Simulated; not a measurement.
# CaP2Ru2 (I4/mmm): equation of state

How stiff is CaP2Ru2 in PBE, and what volume does it want? The cell is scaled to several volumes.

Program: an electronic-structure code. These are calculated values, not measurements. Logs are shortened: lines on timing, memory, paths and dates and some standing lists are left out, and cuts for length are marked.

## (1) The crystal as given

Symmetry: I4/mmm, No. 139, tetragonal system. Conventional cell: a = 4.047 Å, b = 4.047 Å, c = 9.927 Å, α = 90.00°, β = 90.00°, γ = 90.00°. Ru (site symmetry -4m2) is surrounded by 4 P at 2.32 Å. Ca (site symmetry 4/mmm) is surrounded by 10 P at 3.16 to 3.62 Å and 8 Ru at 3.20 Å. Around P (site symmetry 4mm) lie 4 Ru at 2.32 Å.

The cell is a database's computed one.

## (2) Single point, PBE, 15.28 Å³/atom (volume scaled by 0.94)

input.yaml reads:

```yaml
crystal:
  lattice:
    - [-1.9819943066, 1.9819943066, 4.862342717]
    - [1.9819943066, -1.9819943066, 4.862342717]
    - [1.9819943066, 1.9819943066, -4.862342717]
  atoms:
    - { symbol: Ru, position: [0.25, 0.75, 0.5] }
    - { symbol: Ru, position: [0.75, 0.25, 0.5] }
    - { symbol: Ca, position: [0.0, 0.0, 0.0] }
    - { symbol: P, position: [0.3642886, 0.3642886, 0.0] }
    - { symbol: P, position: [0.6357114, 0.6357114, 0.0] }
hamiltonian:
  xc: pbe
  pseudopotentials: { kind: paw }
kpoints:
  mp_grid: { grid: [9, 9, 9] }
scf:
  occupations: { method: fermi_dirac, width: 0.05 }
output:
  forces: true
  stress: true
  eigenvalues: true
```

Potentials or basis: built-in PAW.

On the command line:

```sh
> dft run input.yaml --threads 2 --pin off --max-ram 5120MiB --backend cpu --events-out ev --progress --plain --runs-dir out
```

What it wrote:

```text
Warning: RAYON_NUM_THREADS=2 ignored (pool sized by the plan → 2); use --threads N
basis.fft_grid_basis auto: the FFT boxes are laid along the combinations [[1, 0, 1], [0, 1, 1], [0, 0, 1]] of the cell's own vectors, 3.964, 3.964 and 5.612 Å long. The dense box has 27×27×40 points. Along the cell's own vectors, as sized, it would have 40×40×40, 2.19 times as many. Of the 16 symmetry operations that the crystal satisfies within crystal.symmetry.tolerance (time reversal apart; of a slab, those that keep its plane) the dense box along the cell's own vectors carries 16, and the one as laid loses 12 of those. basis.fft_grid_basis: typed keeps the cell's own vectors: state it where this run's energies or levels are differenced outside the engine with another run's, or held beside a run that keeps those vectors.
Engine: dft, x86_64-unknown-linux-gnu
Pseudopotentials: kind: paw
Pseudopotential: Ru, paw, valence charge 16, recommended cutoff 420 eV (normal), Ru.paw
Pseudopotential: Ca, paw, valence charge 10, recommended cutoff 420 eV (normal), Ca.paw
Pseudopotential: P, paw, valence charge 5, recommended cutoff 420 eV (normal), P.paw
Functional definition: PBE
  parameter kappa = 0.804
  parameter beta = 0.06672455060314922
  exchange = pbe_x(kappa = kappa, mu = beta*pi^2/3)
  correlation = pbe_c(beta = beta)
Crystal: 5 atoms, lattice volume = 76.403 Å³
Basis set: ecut = 420 eV, 1493 PW (Γ), FFT grids on a1+a3, a2+a3, a3, exchange–correlation on 54×54×80 points (8 copies of the dense FFT grid, shifted against one another)
Bands: 32, of which v1, the nominal top of the filled ones, is band 26 counted from 1 (25 counted from 0)
Symmetry: 16 space group operations
Space group: I4/mmm (ITA 139), of the structure as read, at distance tolerance 4.2e-5 Å
k-points: 75 of 729
Non-local potential: Ru, projectors of the file, l = 0: 3, l = 1: 2, l = 2: 2, l = 3: 1
Non-local potential: Ca, projectors of the file, l = 0: 3, l = 1: 2, l = 2: 2
Non-local potential: P, projectors of the file, l = 0: 2, l = 1: 2, l = 2: 2
PAW form: soft (Blöchl's): semilocal exchange-correlation on the pseudo side does not see the compensation charge
PAW one-centre angular grid: Ru, 590 points (default); XC on 64 Gauss nodes
PAW one-centre angular grid: Ca, 110 points (default); XC on 64 Gauss nodes
PAW one-centre angular grid: P, 110 points (default); XC on 64 Gauss nodes
Initial density: superposition of atomic densities (neutral atoms: chi_scale 0, normalization atom), corrected by the library's trained network
Initial wavefunctions: pseudopotential atomic-orbital guess
Functional: x = pbe(κ = 0.804, μ = 0.2195149727645171), c = pbe(β = 0.06672455060314922)
SCF iter   1: F=—  HF=-15090.000387 eV  |F-HF|=—  |Δ(HF+E_count)|=         —  Δρ=4.42e-3  dr2=1.18e-2  ethr=1.77e-3  ⟨swp⟩=7.4  Hψ=11363  notcnv=0  defer=4
preconditioner: auto → Kerker (q_TF=auto, 2.559 Å⁻¹)  [metal: Δε(μ)=0.029 eV  Ē_g=10.387 eV  σ=0.050 eV  W_gap=0.15  n_scr=22 (ndim 8)  ℏωp=24.8 eV  f_vac=0.000  D(μ)=1.23/eV (n_scr^D=2)]
SCF iter   2: F=—  HF=-15089.998838 eV  |F-HF|=—  |Δ(HF+E_count)|=   1.55e-3  Δρ=2.16e-3  dr2=2.48e-3  ethr=2.27e-5  ⟨swp⟩=2.1  Hψ=4150  notcnv=0  defer=6
SCF iter   3: F=—  HF=-15089.998173 eV  |F-HF|=—  |Δ(HF+E_count)|=   6.65e-4  Δρ=6.73e-4  dr2=3.68e-4  ethr=4.78e-6  ⟨swp⟩=2.1  Hψ=3957  notcnv=0  defer=6
SCF iter   4: F=—  HF=-15089.998101 eV  |F-HF|=—  |Δ(HF+E_count)|=   7.28e-5  Δρ=1.54e-4  dr2=1.74e-5  ethr=7.08e-7  ⟨swp⟩=2.0  Hψ=3325  notcnv=0  defer=6
SCF iter   5: F=—  HF=-15089.998091 eV  |F-HF|=—  |Δ(HF+E_count)|=   1.00e-5  Δρ=3.77e-5  dr2=1.61e-6  ethr=3.35e-8  ⟨swp⟩=2.0  Hψ=4241  notcnv=0  defer=6
SCF iter   6: F=—  HF=-15089.998091 eV  |F-HF|=—  |Δ(HF+E_count)|=   9.42e-8  Δρ=1.11e-5  dr2=1.39e-7  ethr=3.10e-9  ⟨swp⟩=2.3  Hψ=3277  notcnv=0  defer=6
SCF iter   7: F=-15089.998090 eV  HF=-15089.998090 eV  |F-HF|=3.04e-9  |Δ(HF+E_count)|=   2.79e-8  Δρ=1.92e-6  dr2=4.34e-9  ethr=1.92e-10  ⟨swp⟩=7.5  Hψ=9594  notcnv=0
SCF 1 converged in 7 iterations: F = -15089.998090 eV  dr2 = 4.34e-9
SCF converged after 7 iterations
Free energy (F): -15089.998090 eV
Harris-Foulkes:  -15089.998090 eV  (|F-HF|=3.04e-9)
Internal energy: -15089.987932 eV  (E = F + TS)
E sigma→0 (E₀):  -15089.993011 eV
Entropy (-TS):   -0.010158 eV (-2.032 meV/atom)
Fermi energy:    15.770855 eV
--- Per-component energies (eV) ---
  E_band       = -332.125287
  E_kinetic    = 1472.072377
  E_local      = -4740.214387  (includes V_loc(G=0)·N_el)
  E_nonlocal   = 819.182969
  E_hartree    = 1713.101564
  E_xc         = -650.300341
  E_vxc        = -783.309083  (∫ρ·V_xc dr)
  E_paw        = -8920.792758  (= ΣΔE_a)
  E_vpaw       = -526.063386  (= ΣTr[D̂ρ^β])
  E_aug_tail   = -0.000352  (compensation charges beyond the density's cutoff)
  E_ewald      = -4783.037006
  E_smearing   = -0.010158  (= −TS)
  E_closure    = -0.000000  (closes the sum)
  Σ components = -15089.998090   (vs F -15089.998090, Δ=0.00e0)
--- Forces (eV/Å), atoms counted from 1 ---
  atom   1  Ru     0.00000000     0.00000000     0.00000000
  atom   2  Ru     0.00000000     0.00000000     0.00000000
  atom   3  Ca     0.00000000     0.00000000    -0.00000000
  atom   4  P      0.00000000     0.00000000     1.33378116
  atom   5  P      0.00000000    -0.00000000    -1.33378116
  max |Σ_I F_I| component: 1.39e-17 eV/Å
--- Stress (GPa, compression-positive) ---
       16.392317      -0.000000       0.000000
       -0.000000      16.392317       0.000000
        0.000000      -0.000000      10.469276
  P = ⅓ Tr σ = 14.4180 GPa (144.180 kbar)
--- Band table (eV; the first three rows and the last of 75) ---
  k-point 0: bands = ["-57.0050", "-56.9303", "-27.3441", "-27.3441", "-26.9824", "-26.9824", "-26.9545", "-26.8595", "-24.8296", "-5.9031", "-5.9031", "-5.8982", "2.3726", "4.5021", "8.4138", "9.9374", "9.9374", "10.6605", "11.2521", "12.1921", "12.1921", "14.3402", "14.4702", "15.0634", "15.3429", "15.3429", "16.5788", "17.0261", "18.3158", "18.3158", "18.8760", "19.8053"]
  k-point 1: bands = ["-57.0006", "-56.9346", "-27.3512", "-27.2981", "-27.0331", "-26.9778", "-26.9487", "-26.8648", "-24.8282", "-5.9165", "-5.9114", "-5.8964", "2.5553", "4.5786", "8.6035", "9.6772", "10.0813", "10.9298", "11.0882", "11.8407", "12.4692", "14.1620", "14.3966", "14.6956", "14.9396", "15.0912", "16.2789", "17.1794", "17.5434", "18.9754", "19.2348", "20.0741"]
  k-point 2: bands = ["-56.9895", "-56.9457", "-27.3693", "-27.1804", "-27.1600", "-26.9660", "-26.9338", "-26.8782", "-24.8249", "-5.9453", "-5.9324", "-5.8919", "3.0032", "4.7641", "8.7796", "9.6510", "10.4407", "10.8580", "10.9561", "11.4614", "12.8906", "13.8000", "13.9632", "14.0574", "14.4058", "14.5470", "15.7887", "16.9974", "17.3753", "19.8096", "19.8156", "20.1312"]
  k-point 74: bands = ["-57.0028", "-56.9325", "-27.3349", "-27.3335", "-26.9950", "-26.9935", "-26.9555", "-26.8619", "-24.8237", "-5.9204", "-5.9122", "-5.8988", "3.3548", "3.5118", "8.5103", "10.0500", "10.0973", "10.8305", "11.2655", "11.4839", "11.5953", "13.4029", "14.8860", "14.9142", "15.4122", "16.6988", "17.0107", "17.7637", "18.7084", "19.3054", "19.3686", "19.8535"]
```

Wall time 6.9 s (2 threads of Intel Xeon at 2.70GHz, shared host); peak memory 0.47 GiB.

Results:

| Property | Result |
| --- | --- |
| Free energy | -15089.9981 eV |
| Pressure | 14.4 GPa |
| Largest force | 1.334 eV/Å |
| Band gap on the k mesh | none (metal or under the smearing width) |

Caveat: forces of over 1 eV/Å show positions far from the minimum, so gaps and moduli don't describe the material at rest.

## (3) Single point, PBE, 15.61 Å³/atom (volume scaled by 0.96)

Edit input.yaml of step 2 so:

```diff
@@ -2,5 +2,5 @@
   lattice:
-    - [-1.9819943066, 1.9819943066, 4.862342717]
-    - [1.9819943066, -1.9819943066, 4.862342717]
-    - [1.9819943066, 1.9819943066, -4.862342717]
+    - [-1.9959524729, 1.9959524729, 4.8965856953]
+    - [1.9959524729, -1.9959524729, 4.8965856953]
+    - [1.9959524729, 1.9959524729, -4.8965856953]
   atoms:
```

Potentials or basis: built-in PAW.

On the command line:

```sh
> dft run input.yaml --threads 2 --pin off --max-ram 5120MiB --backend cpu --events-out ev --progress --plain --runs-dir out
```

It took 6.7 s on 2 threads of Intel Xeon at 2.70GHz, shared host; peak memory 0.47 GiB.

It converged, with:

```
Free energy            : -15090.1216 eV
Pressure               : 10.0 GPa
Largest force          : 0.996 eV/Å
Band gap on the k mesh : none (metal or under the smearing width)
```

## (4) Single point, PBE, 15.93 Å³/atom (volume scaled by 0.98)

Edit input.yaml of step 3 so:

```diff
@@ -2,5 +2,5 @@
   lattice:
-    - [-1.9959524729, 1.9959524729, 4.8965856953]
-    - [1.9959524729, -1.9959524729, 4.8965856953]
-    - [1.9959524729, 1.9959524729, -4.8965856953]
+    - [-2.0097180973, 2.0097180973, 4.930356319]
+    - [2.0097180973, -2.0097180973, 4.930356319]
+    - [2.0097180973, 2.0097180973, -4.930356319]
   atoms:
```

On the command line:

```sh
> dft run input.yaml --threads 2 --pin off --max-ram 5120MiB --backend cpu --events-out ev --progress --plain --runs-dir out
```

Run time: 5.5 s. Hardware: 2 threads of Intel Xeon at 2.70GHz, shared host; peak memory 0.47 GiB.

The run converged. Its results:

```yaml
Free_energy: -15090.2027 eV
Pressure: 6.1 GPa
Largest_force: 0.685 eV/Å
Band_gap_on_the_k_mesh: none (metal or under the smearing width)
```

## (5) Single point, PBE, 16.26 Å³/atom

Edit input.yaml of step 4 so:

```diff
@@ -2,5 +2,5 @@
   lattice:
-    - [-2.0097180973, 2.0097180973, 4.930356319]
-    - [2.0097180973, -2.0097180973, 4.930356319]
-    - [2.0097180973, 2.0097180973, -4.930356319]
+    - [-2.0232976856, 2.0232976856, 4.9636705479]
+    - [2.0232976856, -2.0232976856, 4.9636705479]
+    - [2.0232976856, 2.0232976856, -4.9636705479]
   atoms:
@@ -22 +22,5 @@
   eigenvalues: true
+  write_density: true
+  write_potential: true
+  elf: true
+  volumetric_format: npy
```

On the command line:

```sh
> dft run input.yaml --threads 2 --pin off --max-ram 5120MiB --backend cpu --events-out ev --progress --plain --runs-dir out
```

It took 8.1 s on 2 threads of Intel Xeon at 2.70GHz, shared host; peak memory 0.51 GiB.

The run converged. Its results:

```yaml
Free_energy: -15090.2459 eV
Pressure: 2.5 GPa
Largest_force: 0.397 eV/Å
Band_gap_on_the_k_mesh: none (metal or under the smearing width)
```

## (6) Single point, PBE, 16.58 Å³/atom (volume scaled by 1.02)

Edit input.yaml of step 5 so:

```diff
@@ -2,5 +2,5 @@
   lattice:
-    - [-2.0232976856, 2.0232976856, 4.9636705479]
-    - [2.0232976856, -2.0232976856, 4.9636705479]
-    - [2.0232976856, 2.0232976856, -4.9636705479]
+    - [-2.0366973985, 2.0366973985, 4.9965434963]
+    - [2.0366973985, -2.0366973985, 4.9965434963]
+    - [2.0366973985, 2.0366973985, -4.9965434963]
   atoms:
```

Potentials or basis: built-in PAW.

On the command line:

```sh
> dft run input.yaml --threads 2 --pin off --max-ram 5120MiB --backend cpu --events-out ev --progress --plain --runs-dir out
```

Wall time 10 s (2 threads of Intel Xeon at 2.70GHz, shared host); peak memory 0.51 GiB.

Results (log left out):

- Free energy: -15090.2552 eV
- Pressure: -0.6 GPa
- Largest force: 0.131 eV/Å
- Band gap on the k mesh: none (metal or under the smearing width)

## (7) Single point, PBE, 16.91 Å³/atom (volume scaled by 1.04)

Edit input.yaml of step 6 so:

```diff
@@ -2,5 +2,5 @@
   lattice:
-    - [-2.0366973985, 2.0366973985, 4.9965434963]
-    - [2.0366973985, -2.0366973985, 4.9965434963]
-    - [2.0366973985, 2.0366973985, -4.9965434963]
+    - [-2.0499230769, 2.0499230769, 5.0289894931]
+    - [2.0499230769, -2.0499230769, 5.0289894931]
+    - [2.0499230769, 2.0499230769, -5.0289894931]
   atoms:
@@ -22,5 +22 @@
   eigenvalues: true
-  write_density: true
-  write_potential: true
-  elf: true
-  volumetric_format: npy
```

On the command line:

```sh
> dft run input.yaml --threads 2 --pin off --max-ram 5120MiB --backend cpu --events-out ev --progress --plain --runs-dir out
```

Run time: 6.2 s. Hardware: 2 threads of Intel Xeon at 2.70GHz, shared host; peak memory 0.48 GiB.

Results (log left out):

```yaml
Free_energy: -15090.2342 eV
Pressure: -3.4 GPa
Largest_force: 0.115 eV/Å
Band_gap_on_the_k_mesh: none (metal or under the smearing width)
```

## (8) Single point, PBE, 17.23 Å³/atom (volume scaled by 1.06)

Edit input.yaml of step 7 so:

```diff
@@ -2,5 +2,5 @@
   lattice:
-    - [-2.0499230769, 2.0499230769, 5.0289894931]
-    - [2.0499230769, -2.0499230769, 5.0289894931]
-    - [2.0499230769, 2.0499230769, -5.0289894931]
+    - [-2.0629802638, 2.0629802638, 5.0610221369]
+    - [2.0629802638, -2.0629802638, 5.0610221369]
+    - [2.0629802638, 2.0629802638, -5.0610221369]
   atoms:
```

On the command line:

```sh
> dft run input.yaml --threads 2 --pin off --max-ram 5120MiB --backend cpu --events-out ev --progress --plain --runs-dir out
```

Wall time 6.3 s (2 threads of Intel Xeon at 2.70GHz, shared host); peak memory 0.49 GiB.

Results (log left out):

```
Free energy            : -15090.1862 eV
Pressure               : -6.0 GPa
Largest force          : 0.342 eV/Å
Band gap on the k mesh : none (metal or under the smearing width)
```

## (9) Equation of state, PBE

Potentials or basis: built-in PAW.

This step only gathers the single runs of the series.

Results:

```
Equilibrium volume                        : 16.51 Å³/atom
Bulk modulus at fixed shape and positions : 155 GPa
Pressure derivative of the bulk modulus   : 4.7
```

Energy against volume, from the lowest point:
```csv
volume (Å³/atom),energy (meV/atom)
15.281,51.42
15.606,26.73
15.931,10.51
16.256,1.87
16.581,0.00
16.906,4.19
17.231,13.80
```

Caveat: the cell was scaled at fixed shape and fractional positions, which overstates the stiffness of a crystal with free parameters, most of all of layers and chains.
